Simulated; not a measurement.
CuO:

```
CELL_PARAMETERS angstrom
0.00000 -2.11656 -2.11656
-2.11656 0.00000 -2.11656
2.11656 2.11656 -4.23312
ATOMIC_POSITIONS crystal
Cu 0.50389 0.47699 0.48801
Cu 0.00389 0.97699 0.98801
O 0.74611 0.77301 0.76199
O 0.24611 0.27301 0.26199
```

The cell comes from a database or a generator and needn't be the stable form of this composition.

The cell isn't the ideal one: all O atoms moved 0.2 Å in one direction.

| Quantity | Value |
| --- | --- |
| Program | unnamed code |
| Task | relaxation of cell and atoms |
| Functional | PBE |
| Potentials or basis | built-in PAW earlier set |
| Cutoff | 1050 eV |
| Density cutoff | 4200 eV |
| k mesh | 10 × 10 × 6 |
| Occupations | fermi-dirac, width 0.05 eV |
| Spin | no spin polarisation |

At the start: volume 9.48 Å³/atom.

Question: Where does the relaxation end?

Answer: It ends after 6 steps and the volume is 9.56 Å³/atom (+0.8 %); space group Fm-3m (No. 225, to 0.05 Å).

Step by step:
```
step  energy change (eV)  largest force (eV/Å)  volume (Å³)
   1              0.0000                1.2004        37.93
   2             -0.0751                0.9605        38.22
   3             -0.2322                0.0121        38.21
   4             -0.2324                0.0043        38.22
   5             -0.2326                0.0001        38.23
   6             -0.2327                0.0001        38.23
```

Final structure:
```cif
data_structure
_symmetry_space_group_name_H-M 'P 1'
_symmetry_Int_Tables_number 1
_cell_length_a 2.9995
_cell_length_b 2.9985
_cell_length_c 5.1945
_cell_angle_alpha 73.369
_cell_angle_beta 73.379
_cell_angle_gamma 60.108
_cell_volume 38.23
loop_
_atom_site_label
_atom_site_type_symbol
_atom_site_fract_x
_atom_site_fract_y
_atom_site_fract_z
_atom_site_occupancy
Cu1 Cu 0.50000 0.50000 0.50000 1
Cu2 Cu 0.00000 0.00000 0.00000 1
O1 O 0.75000 0.75000 0.75000 1
O2 O 0.25000 0.25000 0.25000 1
```

Caveat: the plane-wave basis is chosen anew once the cell has moved, so the energies of steps on either side of that aren't comparable; the run has no spin polarisation.

Time and hardware: the PBE cell relaxation behind this (4 atoms in its input) took 7.1 min on 2 threads of Arm Neoverse V2, with a peak memory of 1.2 GiB. Launch command: `dft run input.yaml --threads 2 --pin off --max-ram 5632MiB --backend cpu --events-out ev --progress --plain --runs-dir out`. The host was shared with other jobs. The program was a development build.
